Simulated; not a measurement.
# TiH2 (I4/mmm) in the unnamed code: further runs

The runs below take TiH2 through equation of state, electric field gradients, with revPBE+D3(BJ), LDA.

All numbers are computed with the unnamed code; they aren't measurements. Logs are shortened: lines on timing, memory, paths and dates and some standing lists are left out, and cuts for length are marked.

## Step 1: The crystal as given

The structure is tetragonal, space group I4/mmm (No. 139). The conventional cell has a = 3.193 Å, b = 3.193 Å, c = 4.267 Å, α = 90.00°, β = 90.00°, γ = 90.00°. Ti (site symmetry 4/mmm) has 8 H at 1.92 Å as nearest neighbours. H (site symmetry -4m2) is surrounded by 4 Ti at 1.92 Å and 2 H at 2.13 Å.

## Step 2: Equation of state, revPBE+D3(BJ)

Contents of run.py:

```python
import json

import ase.io
import numpy as np
from ase.calculators.calculator import CalculationFailed, Calculator
from ase.stress import full_3x3_to_voigt_6_stress
from ase.units import GPa
from ase.eos import EquationOfState

import dft as az

class DftCalculator(Calculator):
    implemented_properties = ["energy", "free_energy", "forces", "stress", "magmom"]

    def calculate(self, atoms, properties, system_changes):
        super().calculate(atoms, properties, system_changes)
        structure = atoms.copy()
        structure.set_constraint()
        structure.set_momenta(None)
        structure.set_masses(None)
        outcome = (
            az.Crystal.from_ase(structure)
            .calculation()
            .basis(xc_grid=2)
            .kpoints(12, 12, 12)
            .functional("revpbe", dispersion="d3bj")
            .pseudopotentials(kind="paw")
            .scf(tolerance=2e-10)
            .occupations(method="methfessel_paxton", width=0.1)
            .forces()
            .stress()
            .run(threads=2)
        )
        if not outcome.report["converged"]:
            raise CalculationFailed("SCF not converged")
        report = outcome.report
        self.results = {
            "free_energy": report["lagrangian_ev"],
            "energy": report["lagrangian_ev"],
            "forces": np.array(report["forces_ev_ang"]),
            "stress": -GPa * full_3x3_to_voigt_6_stress(report["stress_gpa"]),
            "magmom": report["magnetization_mub"],
        }

np.set_printoptions(precision=5, suppress=True, linewidth=110)
atoms = ase.io.read("POSCAR", format="vasp")
atoms.calc = DftCalculator()
cell = atoms.cell.copy()
volumes, energies = [], []
for x in (0.94, 0.96, 0.98, 1.0, 1.02, 1.04, 1.06):
    atoms.set_cell(cell * x ** (1 / 3), scale_atoms=True)
    volumes.append(atoms.get_volume() / len(atoms))
    energies.append(atoms.get_potential_energy() / len(atoms))
    print(f"x {x:.2f}  V = {volumes[-1]:.4f} A^3/atom  E = {energies[-1]:.6f} eV/atom  P = {-atoms.get_stress()[:3].mean() / GPa:.3f} GPa")
v0, e0, b0 = EquationOfState(volumes, energies, eos="sjeos").fit()
print(f"V0 = {v0:.4f} A^3/atom, E0 = {e0:.6f} eV/atom, B0 = {b0 / GPa:.2f} GPa")
```

Contents of POSCAR:

```
TiH2
1.0
   -1.5965000000      1.5965000000      2.1335000000
    1.5965000000     -1.5965000000      2.1335000000
    1.5965000000      1.5965000000     -2.1335000000
Ti H
1 2
Direct
    0.0000000000      0.0000000000      0.0000000000
    0.2500000000      0.7500000000      0.5000000000
    0.7500000000      0.2500000000      0.5000000000
```

Potentials or basis: unnamed-code PAW.

Launch:

```console
python run.py
```

The program printed:

```text
DeckWarning: basis.ecutwfc = 420 eV, auto-derived from the records' recommended cutoffs: set by Ti (normal level)
PlacementWarning: RAYON_NUM_THREADS=2 ignored (pool sized by the plan → 2); use plan(threads=…)
x 0.94  V = 6.8155 A^3/atom  E = -845.894612 eV/atom  P = -3.286 GPa
x 0.96  V = 6.9605 A^3/atom  E = -845.890271 eV/atom  P = -6.257 GPa
x 0.98  V = 7.1055 A^3/atom  E = -845.883375 eV/atom  P = -8.923 GPa
x 1.00  V = 7.2505 A^3/atom  E = -845.874198 eV/atom  P = -11.317 GPa
x 1.02  V = 7.3955 A^3/atom  E = -845.862963 eV/atom  P = -13.465 GPa
x 1.04  V = 7.5405 A^3/atom  E = -845.849885 eV/atom  P = -15.393 GPa
x 1.06  V = 7.6856 A^3/atom  E = -845.835160 eV/atom  P = -17.120 GPa
FutureWarning: `sjeos` is an old EOS name. Use `sj` instead. The old EOS names will be removed in ASE 3.30.0.
V0 = 6.6717 A^3/atom, E0 = -845.896112 eV/atom, B0 = 160.74 GPa
```

engine_input.yaml:

```text
crystal:
  lattice:
    - [-1.563909222564394, 1.563909222564394, 2.0899469629446505]
    - [1.563909222564394, -1.563909222564394, 2.0899469629446505]
    - [1.563909222564394, 1.563909222564394, -2.0899469629446505]
  atoms:
    - { symbol: Ti, position: [0.0, 0.0, 0.0] }
    - { symbol: H, position: [0.25, 0.75, 0.5] }
    - { symbol: H, position: [0.7500000000000001, 0.24999999999999997, 0.5] }
basis:
  xc_grid: 2
kpoints:
  mp_grid:
    grid: [12, 12, 12]
hamiltonian:
  xc: revpbe
  dispersion: d3bj
  pseudopotentials:
    kind: paw
scf:
  convergence:
    dr2_threshold: 2.0e-10
  occupations:
    method: methfessel_paxton
    width: 0.1
output:
  forces: true
  stress: true
```

It took 11 s on 2 threads of Arm Neoverse V1, shared host; peak memory 0.45 GiB.

Results:

| Property | Result |
| --- | --- |
| Equilibrium volume | 6.67 Å³/atom (rough: see the caveat) |
| Bulk modulus at fixed shape and positions | 161 GPa (rough) |

Energy against volume, from the lowest point:
| volume (Å³/atom) | energy (meV/atom) |
| --- | --- |
| 6.815 | 0.00 |
| 6.960 | 4.34 |
| 7.106 | 11.24 |
| 7.251 | 20.41 |
| 7.396 | 31.65 |
| 7.541 | 44.73 |
| 7.686 | 59.45 |

Caveat: the potentials were made for another functional, which shifts forces and pressure; the minimum lies near or beyond the end of the volumes run; the cell was scaled at fixed shape and fractional positions, which overstates the stiffness of a crystal with free parameters, most of all of layers and chains.

## Step 3: Electric field gradients, LDA, collinear spin, random start

Contents of run.py:

```python
import json

import ase.io
import numpy as np

import dft as az

atoms = ase.io.read("POSCAR", format="vasp")
atoms.set_initial_magnetic_moments([0.43, 0.0, 0.0])

calculation = (
    az.Crystal.from_ase(atoms)
    .calculation()
    .kpoints(12, 12, 12)
    .functional("lda")
    .pseudopotentials(kind="paw", accuracy="standard", xc_functional="lda")
    .spin("collinear")
    .occupations(method="methfessel_paxton", width=0.05)
    .electric_field_gradient()
    .forces()
    .stress()
    .band_table(publish=True)
)
outcome = calculation.run(threads=2, events_out="events.jsonl")

report = outcome.report
for line in open("events.jsonl"):
    event = json.loads(line)
    if event["event"] == "scf_iter":
        d = event["data"]
        print(f"SCF {d['iter']:3d}  HF = {d['harris_foulkes_ev']:.6f} eV  dr2 = {d['dr2_ev']:.2e} eV")
    elif event["event"] in ("relax_step", "md_step"):
        d = event["data"]
        print(f"{event['event']} {d['step']:3d}  E = {d['lagrangian_ev']:.6f} eV")
np.set_printoptions(precision=5, suppress=True, linewidth=110)
print("converged:", report["converged"], "after", report["n_iterations"], "iterations")
print(f"free energy {report['free_energy_ev']:.6f} eV, Fermi level {report['fermi_energy_ev']:.4f} eV")
for key in ("band_edges_ev", "magnetization_mub", "site_moments_mub", "site_moments_nc_mub", "forces_ev_ang",
                "stress_gpa"):
    if report.get(key) is not None:
        print(key, np.array(report[key]), sep="\n")
```

POSCAR is that of step 2.

Potentials or basis: JTH PAW LDA.

Launch:

```console
python run.py
```

The program printed:

```text
DeckWarning: basis.ecutwfc = 1230 eV, auto-derived from the records' recommended cutoffs: set by Ti (normal level)
DeckWarning: pseudopotentials/Ti.paw: the checks of this Ti dataset prove no rule for summing its radial tables, as where they were carried onto another mesh than they were made on, and Gregory's rule is taken, under which a leading mesh point left out moves its sums only by what lay on the interval it spanned. That does not make them correct, and they differ from Quantum ESPRESSO's on this file; a re-export [...]
DeckWarning: pseudopotentials/H.paw: the checks of this H dataset prove no rule for summing its radial tables, as where they were carried onto another mesh than they were made on, and Gregory's rule is taken, under which a leading mesh point left out moves its sums only by what lay on the interval it spanned. That does not make them correct, and they differ from Quantum ESPRESSO's on this file; a re-export a [...]
PlacementWarning: RAYON_NUM_THREADS=2 ignored (pool sized by the plan → 2); use plan(threads=…)
RunWarning: the starting moments were not kept: the SCF closed with an absolute magnetisation of 1.3e-6 μB, where they sum to 0.43 μB in size (1 site). That is at most 0.1 of that sum. Measured as dr2_m measures the in/out step, that magnetisation stands 8.0e-13 eV from none, at or under the dr2_threshold of 1.0e-7 eV: it is no larger than a step whose dr2_m would equal this threshold. The system may hold no moment; this SCF sho [...]
SCF   1  HF = -2483.982754 eV  dr2 = 6.39e+00 eV
SCF   2  HF = -2483.000500 eV  dr2 = 2.76e+00 eV
SCF   3  HF = -2482.050761 eV  dr2 = 1.22e-02 eV
SCF   4  HF = -2482.070896 eV  dr2 = 1.71e-04 eV
SCF   5  HF = -2482.074281 eV  dr2 = 2.99e-04 eV
SCF   6  HF = -2482.073834 eV  dr2 = 6.12e-06 eV
SCF   7  HF = -2482.073834 eV  dr2 = 8.85e-06 eV
SCF   8  HF = -2482.073831 eV  dr2 = 6.41e-07 eV
SCF   9  HF = -2482.073831 eV  dr2 = 3.62e-09 eV
SCF  10  HF = -2482.073831 eV  dr2 = 1.71e-10 eV
SCF  11  HF = -2482.073831 eV  dr2 = 3.77e-12 eV
converged: True after 11 iterations
free energy -2482.073831 eV, Fermi level 11.7914 eV
magnetization_mub
1.0581650577989876e-06
site_moments_mub
[ 0. -0. -0.]
forces_ev_ang
[[-0. -0.  0.]
 [ 0.  0.  0.]
 [ 0.  0.  0.]]
stress_gpa
[[-8.38994  0.      -0.     ]
 [ 0.      -8.38994  0.     ]
 [-0.       0.      -8.69671]]
```

Run time: 17 s. Hardware: 2 threads of Arm Neoverse V1, shared host; peak memory 0.75 GiB.

What came out:

* Free energy: -2482.0738 eV
* Pressure: -8.5 GPa
* Band gap on the k mesh: none (metal or under the smearing width)
* Net moment: 0.00 μB per cell
* Absolute moment: 0.00 μB per cell

Caveat: the starting moments weren't kept.
